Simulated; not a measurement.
# MoS2: the effect of functional

MoS2:

```
Mo S
1.0
     1.58000    0.91221    6.15000
    -1.58000    0.91221    6.15000
     0.00000   -1.82443    6.15000
Mo S
1 2
Direct
  0.00000 0.00000 0.00000
  0.41700 0.41700 0.41700
  0.25000 0.25000 0.25000
```

Measurements of this composition are mostly on another form, of space group No. 194.

Alike in all runs:

```yaml
Program: an electronic-structure code
Task: band structure
Potentials_or_basis: all-electron LAPW, scalar-relativistic
Cutoff: 246 eV (chosen from the basis error)
Basis_error_allowed: 0.002 eV/atom
k_mesh: 10 × 10 × 10
Occupations: fermi-dirac, width 0.05 eV
Spin: no spin polarisation
```

| functional | gap on the mesh (eV) | pressure (GPa) | largest force (eV/Å) |
| --- | --- | --- | --- |
| LDA | 0.88 | -2.4 | 0.09 |
| PBEsol | ? | ? | ? |
| r2SCAN | 1.06 | 4.2 | 0.36 |

What does the run with functional PBEsol give?

gap on the mesh 0.91 eV; pressure 0.4 GPa; largest force 0.26 eV/Å.

A k mesh can miss the band edges.

Runs at the PBE level aren't shown here.

Wall-clock times with 3 atoms in the input: PBEsol band structure, 52 s; LDA band structure, 58 s; r2SCAN band structure, 60 s. They ran on 2 threads of Intel Xeon at 2.7 GHz. The times give a sense of scale, and aren't a controlled comparison. The hosts were shared, and the program was a development build.
